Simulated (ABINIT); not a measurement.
## HfS2: single point with PBEsol

Crystal: HfS2.

```
Hf S
1.0
     3.63966    0.00000    0.00000
    -1.81983    3.15204    0.00000
     0.00000    0.00000    6.05556
Hf S
1 2
Direct
  0.00000 0.00000 0.00000
  0.33333 0.66667 0.23605
  0.66667 0.33333 0.76395
```

The cell is a database's computed one.

```json
{
 "Program": "ABINIT 10.8.3 (patched build)",
 "Task": "single point",
 "Functional": "PBEsol",
 "Potentials or basis": "JTH PAW PBE v2.0",
 "Cutoff": "653 eV",
 "k mesh": "8 × 8 × 5",
 "Occupations": "fermi-dirac, width 0.05 eV",
 "Spin": "no spin polarisation",
 "Fine-grid cutoff": "1251.72 eV"
}
```

- Pressure: -1.7 GPa
- Largest force: 0.047 eV/Å
- Band gap on the k mesh: 1.13 eV, indirect (least direct gap 1.84 eV)
- Valence electrons inside the program's atomic spheres: Hf 9.41; S 3.58

Forces in eV/Å, atoms in the order of the input:
```
Hf   0.000  0.000  0.000
S    0.000  0.000 -0.047
S    0.000  0.000  0.047
```

Stress tensor (GPa, compression positive):
```
-2.27  0.00  0.00
 0.00 -2.27  0.00
 0.00  0.00 -0.60
```

Levels at points of the mesh, in eV from the valence-band top:
```csv
k point,band 10,band 11,band 12,band 13,band 14,band 15
"(0.00, 0.00, 0.00)",-0.07,-0.03,-0.03,1.96,1.96,2.63
"(0.50, 0.00, 0.00)",-2.41,-1.77,-1.24,1.25,4.01,4.02
```

Wall time 64 s on 1 thread of Arm Neoverse V2, on a shared host, peak memory 0.19 GiB.

The gap isn't set beside the measured one, since this odd mesh misses points on the zone boundary.

Caveat: the PAW data sets were made with another functional, which shifts forces and pressure a little; spin-orbit coupling is left out, which moves the levels of the heavy elements; an odd mesh through Γ misses points on the zone boundary, where band edges often lie; this functional lacks dispersion, which binds the layers, so the pressure and a relaxed spacing across them are unreliable.
